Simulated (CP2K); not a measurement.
# TaRu under changes of volume

One of the cells (15.794 Å³/atom); the others are scaled copies at fixed shape and fractional positions:

```
Ta Ru
1.0
     3.05300    0.00000    0.00000
     0.00000    3.05300    0.00000
     0.00000    0.00000    3.38900
Ta Ru
1 1
Direct
  0.50000 0.50000 0.50000
  0.00000 0.00000 0.00000
```

| Item | Value |
| --- | --- |
| Program | CP2K 2026.2 |
| Functional | PBEsol |
| Potentials or basis | POTENTIAL_UZH Ta GTH-PBE-q13, Ru GTH-PBE-q16; TZVP-MOLOPT-PBE-GTH basis |
| Density cutoff | 6123 eV |
| k mesh | 9 × 9 × 8 |
| Occupations | fermi-dirac, width 0.05 eV |
| Spin | no spin polarisation |

```csv
volume (Å³/atom),energy over the lowest point (meV/atom),pressure (GPa)
14.846,28.09,13.7
15.162,7.84,7.0
15.478,0.00,1.1
15.794,3.32,-4.3
16.110,16.68,-9.1
16.426,39.09,-13.5
16.742,?,?
```

What does the run at 16.742 Å³/atom give?

Energy over the lowest point 69.64 meV/atom; pressure -17.4 GPa.

Worked out: A Birch-Murnaghan fit of order 3 (a polynomial in V^(-2/3)) to the other rows has its minimum at 15.54 Å³/atom with B0 = V·E''(V) = 273 GPa and B' = 4.2 at fixed shape and positions, which overstates the stiffness. It gives 69.64 meV/atom at 16.742 Å³/atom, against the run's 69.64, and -dE/dV = -17.4 GPa, against -17.4.

Energies are extrapolated to zero smearing.

Caveats: the potentials were made for another functional, which shifts forces and pressure; the basis of atomic orbitals isn't converged, which shifts pressures, moduli and gaps.

Run times: 7 timed runs behind this (PBEsol single point; inputs of 2 atoms) took 87 s to 2.1 min of wall time each (median 1.8 min), on one thread of Arm Neoverse V2. Launch command: `OMP_NUM_THREADS=1 cp2k.psmp -i taru_eos.inp -o taru_eos.out`. The hosts were shared with other jobs.
